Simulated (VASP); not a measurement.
# TiB (F-43m) in VASP: further runs

Runs on TiB. Level: PBE+D3(BJ). Tasks: single point, relaxation of cell and atoms.

All numbers are computed with VASP 6.6.1; they aren't measurements. Logs are shortened: lines on timing, memory, paths and dates and some standing lists are left out, and cuts for length are marked.

## (1) The structure

The structure is cubic, space group F-43m (No. 216). The conventional cell has a = 4.960 Å, b = 4.960 Å, c = 4.960 Å, α = 90.00°, β = 90.00°, γ = 90.00°. Ti (site symmetry -43m) has 4 B at 2.15 Å as nearest neighbours. B (site symmetry -43m) is surrounded by 4 Ti at 2.15 Å.

## (2) Single point, PBE+D3(BJ) (relaxed again under DFT PBE+D3(BJ), scalar-relativistic, plane waves, PAW)

File INCAR:

```
SYSTEM = TiB
ALGO = Normal
EDIFF = 1E-7
ENCUT = 520
GGA = PE
ISIF = 2
ISMEAR = 0
IVDW = 12
LASPH = .True.
LCHARG = .False.
LREAL = .False.
LWAVE = .False.
NBANDS = 14
NELM = 80
PREC = Accurate
SIGMA = 0.1
```

File KPOINTS:

```
k-points
0
Gamma
  14 14 14
  0 0 0
```

File POSCAR:

```
TiB
1.0
    0.0000000000      2.4510670072      2.4510670072
    2.4510670072      0.0000000000      2.4510670072
    2.4510670072      2.4510670072      0.0000000000
Ti B
1 1
Direct
    0.7500000000      0.7500000000      0.7500000000
    0.0000000000      0.0000000000      0.0000000000
```

Potentials or basis: VASP PAW PBE potentials, release 64 (Ti_sv, B).

The run is started by

```bash
> cat potpaw_PBE.64/Ti_sv/POTCAR potpaw_PBE.64/B/POTCAR > POTCAR
> mpirun -np 1 vasp_std > vasp.out
```

OUTCAR:

```text
SYSTEM = TiB
   EDIFF = 1E-7
   ENCUT = 520
   GGA = PE
   ISIF = 2
   ISMEAR = 0
   IVDW = 12
   LASPH = .True.
   LREAL = .False.
   NELM = 80
   PREC = Accurate
 IVDW          = 12

 ion  position               nearest neighbor table
   1  0.750  0.750  0.750-   2 2.12   2 2.12   2 2.12   2 2.12
   2  0.000  0.000  0.000-   1 2.12   1 2.12   1 2.12   1 2.12

  LATTYP: Found a face centered cubic cell.
 ALAT       =     4.9021340144

  Lattice vectors:

 A1 = (   0.0000000000,   2.4510670072,   2.4510670072)
 A2 = (   2.4510670072,   0.0000000000,   2.4510670072)
 A3 = (   2.4510670072,   2.4510670072,   0.0000000000)

Analysis of symmetry for initial positions (statically):
=====================================================================
 Subroutine PRICEL returns:
 Original cell was already a primitive cell.

 Routine SETGRP: Setting up the symmetry group for a
 face centered cubic supercell.

 Subroutine GETGRP returns: Found 24 space group operations
 (whereof 24 operations were pure point group operations)
 out of a pool of 48 trial point group operations.

The static configuration has the point symmetry T_d .

Analysis of symmetry for dynamics (positions and initial velocities):
=====================================================================
 Subroutine PRICEL returns:
 Original cell was already a primitive cell.

 Routine SETGRP: Setting up the symmetry group for a
 face centered cubic supercell.

 Subroutine GETGRP returns: Found 24 space group operations
 (whereof 24 operations were pure point group operations)
 out of a pool of 48 trial point group operations.

The dynamic configuration has the point symmetry T_d .

 Subroutine INISYM returns: Found 24 space group operations
 (whereof 24 operations are pure point group operations),
 and found     1 'primitive' translations

----------------------------------------------------------------------------------------

                                     Primitive cell

  volume of cell :      29.4507

  direct lattice vectors                    reciprocal lattice vectors
     0.000000000  2.451067007  2.451067007    -0.203992791  0.203992791  0.203992791
     2.451067007  0.000000000  2.451067007     0.203992791 -0.203992791  0.203992791
     2.451067007  2.451067007  0.000000000     0.203992791  0.203992791 -0.203992791

  length of vectors
     3.466332204  3.466332204  3.466332204     0.353325879  0.353325879  0.353325879

  position of ions in fractional coordinates (direct lattice)
     0.750000000  0.750000000  0.750000000
     0.000000000  0.000000000  0.000000000

  ion indices of the primitive-cell ions
   primitive index   ion index
                 1           1
                 2           2

----------------------------------------------------------------------------------------

 KPOINTS: k-points

Automatic generation of k-mesh.
 Grid dimensions read from file:
 generate k-points for:   14   14   14

 Generating k-lattice:

  Cartesian coordinates                     Fractional coordinates (reciprocal lattice)
    -0.014570914  0.014570914  0.014570914     0.071428571  0.000000000  0.000000000
     0.014570914 -0.014570914  0.014570914     0.000000000  0.071428571  0.000000000
     0.014570914  0.014570914 -0.014570914     0.000000000  0.000000000  0.071428571

  Length of vectors
     0.025237563  0.025237563  0.025237563

  Shift w.r.t. Gamma in fractional coordinates (k-lattice)
     0.000000000  0.000000000  0.000000000

 Subroutine IBZKPT returns following result:
 ===========================================

 Found    104 irreducible k-points:

 Following reciprocal coordinates:
            Coordinates               Weight
  0.000000  0.000000  0.000000      1.000000
  0.071429  0.000000  0.000000      8.000000
  0.142857  0.000000  0.000000      8.000000
  0.214286  0.000000  0.000000      8.000000
  0.285714  0.000000  0.000000      8.000000
  0.357143  0.000000  0.000000      8.000000
[... 16 lines left out ...]
  0.214286  0.142857  0.000000     24.000000
  0.285714  0.142857  0.000000     24.000000
 [... further k-points ...]
   k-points           NKPTS =    104   k-points in BZ     NKDIM =    104   number of bands    NBANDS=     14
   number of dos      NEDOS =    301   number of ions     NIONS =      2
   total plane-waves  NPLWV =  21952
   dimension x,y,z NGX =    28 NGY =   28 NGZ =   28
   dimension x,y,z NGXF=    56 NGYF=   56 NGZF=   56
   ions per type =               1   1
   NGX,Y,Z   is equivalent  to a cutoff of  13.43, 13.43, 13.43 a.u.
   NGXF,Y,Z  is equivalent  to a cutoff of  26.86, 26.86, 26.86 a.u.
 SYSTEM =  TiB
   PREC   = accura    normal or accurate (medium, high low for compatibility)
   ISTART =      0    job   : 0-new  1-cont  2-samecut
   ICHARG =      2    charge: 1-file 2-atom 10-const
   ISPIN  =      1    spin polarized calculation?
   LNONCOLLINEAR =      F non collinear calculations
   LSORBIT =      F    spin-orbit coupling
   LASPH  =      T    aspherical Exc in radial PAW
   ENCUT  =  520.0 eV  38.22 Ry    6.18 a.u.   6.45  6.45  6.45*2*pi/ulx,y,z
   NELM   =     80;   NELMIN=  2; NELMDL= -5     # of ELM steps
   EDIFF  = 0.1E-06   stopping-criterion for ELM
   LREAL  =      F    real-space projection
   EDIFFG = 0.1E-05   stopping-criterion for IOM
   NSW    =      0    number of steps for IOM
   IBRION =     -1    ionic relax: 0-MD 1-quasi-New 2-CG
   NFREE  =      0    steps in history (QN), initial steepest desc. (CG)
   ISIF   =      2    stress and relaxation
   ISYM   =      2    0-nonsym 1-usesym 2-fastsym
   POTIM  = 0.5000    time-step for ionic-motion
   TEBEG  =    0.0;   TEEND  =   0.0 temperature during run
   PSTRESS=    0.0 pullay stress
   NELECT =      15.0000    total number of electrons
   NUPDOWN=      -1.0000    fix difference up-down
   EMIN   =  10.00;   EMAX   =-10.00  energy-range for DOS
   EFERMI =   0.00;   METHOD = LEGACY
   ISMEAR =     0;   SIGMA  =   0.10  broadening in eV -4-tet -1-fermi 0-gaus
   EFERMI_NEDOS =   21; number of points for ismear=-14 and -15
   IALGO  =     38    algorithm
   IMIX   =      4    mixing-type and parameters
     AMIX     =   0.40;   BMIX     =  1.00
     AMIX_MAG =   1.60;   BMIX_MAG =  1.00
  volume/ion in A,a.u.               =      14.73        99.37
  Fermi-wavevector in a.u.,A,eV,Ry     =   1.307395  2.470618 23.256180  1.709281
  Thomas-Fermi vector in A             =   2.438132
   LORBIT       =      0    0 simple, 1 ext, 2 COOP (PROOUT), +10 PAW based schemes
   GGA     = PE    functional components
   LHFCALC =     F    Hartree Fock is set to
   AEXX    =    0.0000 exact exchange contribution
   IVDW    =    12    specifies the selected vdW correction
   LEPSILON=     F    determine dielectric tensor
   LRPA    =     F    only Hartree local field effects (RPA)
 non-spin polarized calculation
 Gauss-broadening in eV      SIGMA  =   0.10
  energy-cutoff  :      520.00
  volume of cell :       29.45
 maximum number of plane-waves:       821
 NGX is ok and might be reduce to    28
   NGX = 13   NGY = 13   NGZ = 13

 number of electron      14.9999998 magnetization

 Free energy of the ion-electron system (eV)
  ---------------------------------------------------
  ext. energy  EPLUGINS =         0.00000000
  ---------------------------------------------------
  free energy    TOTEN  =       -13.10164148 eV

  energy without entropy =      -13.09328249  energy(sigma->0) =      -13.09746199

 E-fermi :   4.8846     XC(G=0): -10.5841

 val. band max:        4.8831732376   @ k =   0.4286   0.2857   0.0714
 cond. band min:       4.9008081003   @ k =   0.3571   0.2857   0.0000
 fundamental gap:      0.0176348627
 Fermi energy:         4.8846074663

 k-point     1 :       0.0000    0.0000    0.0000
  band No.  band energies     occupation
      1     -51.1892      2.00000
      2     -27.4029      2.00000
      3     -27.4029      2.00000
      4     -27.4029      2.00000
      5      -2.9464      2.00000
      6       3.8598      2.00000
      7       3.8598      2.00000
      8       3.8598      2.00000
      9       7.1137      0.00000
     10       7.1137      0.00000
     11      13.2512      0.00000
     12      13.5505      0.00000
     13      13.5505      0.00000
     14      13.5505      0.00000

 k-point     2 :       0.0714    0.0000    0.0000
  band No.  band energies     occupation
      1     -51.1885      2.00000
      2     -27.4100      2.00000
      3     -27.4040      2.00000
      4     -27.4040      2.00000
      5      -2.8592      2.00000
      6       3.7901      2.00000
      7       3.8953      2.00000
      8       3.8953      2.00000
      9       7.0881      0.00000
     10       7.0881      0.00000
     11      13.1455      0.00000
     12      13.4887      0.00000
     13      13.4887      0.00000
     14      13.5445      0.00000

 k-point     3 :       0.1429    0.0000    0.0000
  band No.  band energies     occupation
      1     -51.1865      2.00000
      2     -27.4301      2.00000
      3     -27.4071      2.00000
      4     -27.4071      2.00000
      5      -2.6047      2.00000
      6       3.6021      2.00000
      7       3.9903      2.00000
      8       3.9903      2.00000
      9       7.0348      0.00000
     10       7.0348      0.00000
     11      12.4212      0.00000
     12      13.2958      0.00000
     13      13.2958      0.00000
     14      13.9739      0.00000

 k-point     4 :       0.2143    0.0000    0.0000
  band No.  band energies     occupation
      1     -51.1837      2.00000
      2     -27.4589      2.00000
      3     -27.4116      2.00000
      4     -27.4116      2.00000
      5      -2.2063      2.00000
      6       3.3446      2.00000
      7       4.1124      2.00000
      8       4.1124      2.00000
      9       7.0114      0.00000
     10       7.0114      0.00000
     11      11.3722      0.00000
     12      12.9645      0.00000
     13      12.9645      0.00000
     14      14.5937      0.00000

 k-point     5 :       0.2857    0.0000    0.0000
  band No.  band energies     occupation
      1     -51.1805      2.00000
      2     -27.4907      2.00000
      3     -27.4165      2.00000
      4     -27.4165      2.00000
      5      -1.7083      2.00000
      6       3.0696      2.00000
      7       4.2187      2.00000
      8       4.2187      2.00000
      9       7.0770      0.00000
     10       7.0770      0.00000
     11      10.2371      0.00000
[... 276 lines left out ...]
 k-point    22 :       0.1429    0.1429    0.0000
  band No.  band energies     occupation
      1     -51.1856      2.00000
      2     -27.4291      2.00000
      3     -27.4135      2.00000
      4     -27.4135      2.00000
      5      -2.4911      2.00000
      6       3.4911      2.00000
      7       4.0728      2.00000
      8       4.0728      2.00000
      9       6.7196      0.00000
     10       7.2421      0.00000
     11      12.7259      0.00000
     12      12.7259      0.00000
     13      13.1294      0.00000
     14      13.9372      0.00000

 k-point    23 :       0.2143    0.1429    0.0000
  band No.  band energies     occupation
      1     -51.1835      2.00000
      2     -27.4479      2.00000
      3     -27.4188      2.00000
      4     -27.4175      2.00000
      5      -2.1959      2.00000
      6       3.3051      2.00000
      7       4.1818      2.00000
      8       4.1985      2.00000
      9       6.5662      0.00000
     10       7.2944      0.00000
     11      11.9729      0.00000
     12      12.3091      0.00000
     13      12.9495      0.00000
     14      14.3376      0.00000

 k-point    24 :       0.2857    0.1429    0.0000
  band No.  band energies     occupation
      1     -51.1807      2.00000
      2     -27.4740      2.00000
      3     -27.4242      2.00000
      4     -27.4224      2.00000
      5      -1.7751      2.00000
      6       3.1025      2.00000
      7       4.2569      2.00000
      8       4.3336      2.00000
      9       6.5288      0.00000
     10       7.3594      0.00000
     11      10.8553      0.00000
     12      11.8588      0.00000
     13      12.6289      0.00000
     14      14.9127      0.00000

 [... further k-points ...]

------------------------ aborting loop because EDIFF is reached ----------------------------------------

 Edisp (eV)   -0.67506

 E8    (eV) :    -0.2953

  FORCE on cell =-STRESS in cart. coord.  units (eV):
  Direction    XX          YY          ZZ          XY          YZ          ZX
  --------------------------------------------------------------------------------------
  -------------------------------------------------------------------------------------
  Total       0.00872     0.00872     0.00872    -0.00000     0.00000    -0.00000
  in kB       0.47450     0.47450     0.47450    -0.00000     0.00000    -0.00000
  external pressure =        0.47 kB  Pullay stress =        0.00 kB

 VOLUME and BASIS-vectors are now :
 -----------------------------------------------------------------------------
  energy-cutoff  :      520.00
  volume of cell :       29.45
      direct lattice vectors                 reciprocal lattice vectors
     0.000000000  2.451067007  2.451067007    -0.203992791  0.203992791  0.203992791
     2.451067007  0.000000000  2.451067007     0.203992791 -0.203992791  0.203992791
     2.451067007  2.451067007  0.000000000     0.203992791  0.203992791 -0.203992791

 POSITION                                       TOTAL-FORCE (eV/Angst)
 -----------------------------------------------------------------------------------
      3.67660      3.67660      3.67660        -0.000000     -0.000000     -0.000000
      0.00000      0.00000      0.00000         0.000000      0.000000      0.000000
 -----------------------------------------------------------------------------------
    total drift:                                0.000001      0.000001      0.000001

  FREE ENERGIE OF THE ION-ELECTRON SYSTEM (eV)
  ---------------------------------------------------
  free  energy   TOTEN  =       -13.7767043371 eV

  energy  without entropy=      -13.7683453495  energy(sigma->0) =      -13.77252484
```

Run time: 21 s. Hardware: 1 thread of Intel Xeon 6975P-C (Granite Rapids), shared host; peak memory 0.19 GiB.

Results:

| Item | Value |
| --- | --- |
| Free energy | -13.7767 eV |
| Pressure | 0.0 GPa |
| Band gap on the k mesh | none (metal or under the smearing width) |
| Dispersion energy per atom | -0.338 eV |

Caveat: pairwise dispersion overbinds metals, which lowers pressure and volume.

## (3) Relaxation of cell and atoms, PBE+D3(BJ)

File INCAR:

```
PREC = Accurate ; ENCUT = 600
EDIFF = 1E-6 ; ISMEAR = 0
SIGMA = 0.1 ; LREAL = False
LASPH = True ; NELM = 80
ALGO = Normal ; ISIF = 3
LWAVE = False ; LCHARG = False
GGA = PE ; IVDW = 12
IBRION = 2 ; NSW = 70
EDIFFG = -0.005
```

File KPOINTS:

```
regular mesh
0
Gamma
  14 14 14
```

File POSCAR:

```
TiB
1.0
    0.0000000000      2.4798190218      2.4798190218
    2.4798190218      0.0000000000      2.4798190218
    2.4798190218      2.4798190218      0.0000000000
Ti B
1 1
Direct
    0.7500000000      0.7500000000      0.7500000000
    0.0000000000      0.0000000000      0.0000000000
```

Potentials or basis: VASP PAW PBE potentials, release 64 (Ti_sv, B).

The run is started by

```bash
> cat potpaw_PBE.64/Ti_sv/POTCAR potpaw_PBE.64/B/POTCAR > POTCAR
> mpirun -np 1 vasp_std > vasp.out
```

Wall time 41 s (1 thread of Intel Xeon 6975P-C (Granite Rapids), shared host); peak memory 0.2 GiB.

The run converged. Its results:

```yaml
Free_energy: -13.7774 eV
Relaxed_volume: 14.74 Å³/atom
Relaxed_cell: a = 3.467 Å, b = 3.467 Å, c = 3.467 Å, α = 60.00°, β = 60.00°, γ = 60.00°
Space_group_after_relaxing_to_0.05_Å: F-43m (No. 216)
Energy_gained_by_relaxing: 5.7 meV/atom
Ionic_steps: 3
Pressure_after_relaxing: 0.0 GPa
Band_gap_on_the_k_mesh: none (metal or under the smearing width)
Dispersion_energy_per_atom: -0.337 eV
```

The path:
```tsv
step	energy change (eV)	largest force (eV/Å)	pressure (GPa)	volume (Å³)
1	0.0000	0.0000	-3.56	30.50
2	-0.0093	0.0000	1.64	29.03
3	-0.0115	0.0000	-0.02	29.47
```

Final structure:
```xyz
2
Lattice="0.0000 2.4517 2.4517 2.4517 0.0000 2.4517 2.4517 2.4517 0.0000" Properties=species:S:1:pos:R:3 pbc="T T T"
Ti    3.6775    3.6775    3.6775
B     0.0000    0.0000    0.0000
```

Levels at points of the mesh, in eV from the Fermi level:
```tsv
k point	band 5	band 6	band 7	band 8	band 9	band 10	band 11
(0.00, 0.00, 0.00)	-7.83	-1.02	-1.02	-1.02	2.23	2.23	8.36
(0.50, 0.00, 0.00)	-5.48	-2.32	-0.57	-0.57	2.64	2.64	3.35
(0.50, 0.50, 0.00)	-4.65	-2.88	0.67	0.90	0.90	2.95	3.89
```

Caveat: pairwise dispersion overbinds metals, which lowers pressure and volume.
